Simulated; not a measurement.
# MgSe: the effect of functional

The system is MgSe.

```
Se Mg
1.0
     0.00000    2.94900    2.94900
     2.94900    0.00000    2.94900
     2.94900    2.94900    0.00000
Se Mg
1 1
Direct
  0.75000 0.75000 0.75000
  0.00000 0.00000 0.00000
```

The cell comes from a database or a generator and needn't be the stable form of this composition.

The cell isn't the ideal one: volume scaled by 0.98.

Alike in all runs:

- Program: an electronic-structure code
- Task: single point
- Potentials or basis: built-in PAW
- k mesh: 8 × 8 × 8
- Occupations: fermi-dirac, width 0.05 eV
- Spin: no spin polarisation

```csv
functional,cutoff,gap on the mesh (eV),pressure (GPa)
LDA,420 eV (not typed: the program's choice for these potentials),2.49,-0.7
PBEsol,420 eV (not typed: the program's choice for these potentials),2.60,1.0
r2SCAN,500 eV (not typed: the program's choice for these potentials),?,?
```

**Question.** What does the run with functional r2SCAN give?

**Answer.** gap on the mesh 3.45 eV; pressure 1.3 GPa.

Caveats: the PAW data sets come from PBE, with cores solved anew for the run's functional, which leaves a small shift of forces and pressure.

A k mesh can miss the band edges.

Wall-clock times with 2 atoms in the input: LDA single point, 1.2 s; PBEsol single point, 1.3 s; r2SCAN single point, 5 s. They ran on 2 threads of Intel Xeon at 2.7 GHz. Each time covers all that its run computed. The hosts were shared with other jobs. The program was a development build.
